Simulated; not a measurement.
**Si2Ni (Fm-3m), an elastic constant from a strain scan**

Theory: DFT PBE, scalar-relativistic, plane waves, PAW. The runs took a 420 eV cutoff, a Γ-centred 16×16×16 mesh and Gaussian smearing (0.15 eV). No spin polarisation. A magnetic state may lie lower. Energies are free energies at this smearing, counted from the undisturbed cell; pressure is positive in compression.

The starting cell (relaxed at this level; with this scan's settings it stands at -0.1 GPa):

```
Si Ni
1.0
     0.00000    2.72341    2.72341
     2.72341    0.00000    2.72341
     2.72341    2.72341    0.00000
Si Ni
2 1
Cartesian
  1.3617 1.3617 1.3617
  4.0851 4.0851 4.0851
  0.0000 0.0000 0.0000
```

The cell is strained by ε times the Voigt pattern (1, -1, 0, 0, 0, 0) (xx, yy, zz, yz, xz, xy; engineering shear) with fractional coordinates fixed. The cell holds 3 atoms in V0 = 40.40 Å³. The stress column is τ = (1/V0) dE/dε, got from the stress tensor σ (compression positive) at each point as −det(1 + εP) σ : P(1 + εP)⁻¹, with P the pattern as a tensor.

| ε | ΔE (meV/atom) | τ (GPa) |
| --- | --- | --- |
| -0.0175 | 1.265 | -1.781 |
| -0.0150 | 0.920 | -1.503 |
| -0.0125 | 0.633 | -1.232 |
| -0.0100 | 0.402 | -0.971 |
| -0.0075 | 0.225 | -0.718 |
| -0.0050 | 0.100 | -0.474 |
| -0.0025 | 0.025 | -0.235 |
| 0.0000 | 0.000 | 0.000 |
| 0.0025 | 0.025 | 0.235 |
| 0.0050 | 0.100 | 0.474 |
| 0.0075 | 0.225 | 0.718 |
| 0.0100 | 0.402 | 0.971 |
| 0.0125 | 0.633 | 1.232 |
| 0.0150 | 0.920 | 1.503 |
| 0.0175 | 1.265 | 1.781 |
| 0.0200 | ? | ? |

Q: Which combination of elastic constants does this scan measure, and how large is it?

A: For small ε, τ = τ0 + Kε with K = pᵀCp, which for this pattern is 2(C11 − C12) in the cubic axes. The parabola through τ at ε = -0.0025, 0 and 0.0025 has slope K = 94 GPa at zero. The energies per cell, E = NΔE, of the wider pair ε = ±0.0175 give K = 2[E(ε₊)/ε₊ − E(ε₋)/ε₋]/[(ε₊ − ε₋)V0] = 98 GPa, in agreement.

Q: Predict the withheld row at ε = 0.0200 from the harmonic law, and compare.

A: ΔE = V0(τ0 ε + Kε²/2)/N = 1.582 meV/atom and τ = 1.88 GPa. The calculation gives 1.669 meV/atom and 2.06 GPa: the energy lies 6 % above the harmonic value.

In a metal these slopes depend on the k mesh and the smearing.

Cost: 9 runs of about 2.1 core-minutes in all, on Intel Xeon Platinum 8488C (Sapphire Rapids) (shared hosts).